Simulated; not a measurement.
# BaAu₂: what symmetry allows forces and stress to be

```xyz
3
Lattice="4.8040 0.0000 0.0000 -2.4020 4.1604 0.0000 0.0000 0.0000 4.1190" Properties=species:S:1:pos:R:3 pbc="T T T"
Ba    0.0000    0.0000    0.0000
Au    0.2250    2.7736    2.0595
Au    2.4020    1.3868    2.0595
```

These are results of DFT PBEsol, scalar-relativistic, plane waves, PAW, not measurements.

Plane waves to 420 eV, a k mesh through Γ of 9×9×10 on the computed 3-atom cell and Gaussian smearing (0.10 eV); no spin polarisation.

This distorted cell has space group Pm, with 2 operations.

Question: Without a calculation: in which directions can each atom feel a force?

Answer: A force must be left unchanged by every operation that keeps its atom in place, so it lies in the space that those operations leave fixed. Atoms that the group maps onto each other feel forces of one size.
| atom | site symmetry | operations at the site | equivalent to atom | allowed force (Cartesian) |
| --- | --- | --- | --- | --- |
| Ba1 | m | 2 | 1 | in the plane normal to (0.00, 0.00, 1.00) |
| Au2 | m | 2 | 2 | in the plane normal to (0.00, 0.00, 1.00) |
| Au3 | m | 2 | 3 | in the plane normal to (0.00, 0.00, 1.00) |

That leaves 6 independent force components of 9, tied by 2 conditions that the forces sum to zero, so 4 remain. A relaxation in this cell that keeps the symmetry moves the atoms in these directions alone.

Question: And the stress tensor?

Answer: It must be invariant under the point group, which leaves 4 independent components: yz, xz vanish.

Question: Do the computed values obey this?

Answer: Yes. Forces (eV/Å):
```
Ba1  0.281  0.055  0.000
Au2 -1.258  0.397  0.000
Au3  0.978 -0.451  0.000
```

Stress (GPa, compression positive, xx yy zz yz xz xy): 1.59 0.26 -0.14 0.00 0.00 -2.71. The program imposes the same operations on density, forces and stress, so this confirms the analysis and is no independent test of the calculation.

Spin–orbit coupling is left out, which can shift energies with elements as heavy as these.

Run time: the PBEsol single point behind this (3 atoms in its input) took 84 s of wall time on one thread (processor not recorded). Launch command: `dft run input.yaml --threads 1 --pin off --max-ram 1331MiB --backend cpu --events-out ev --progress --plain --runs-dir out`. The program was a development build.
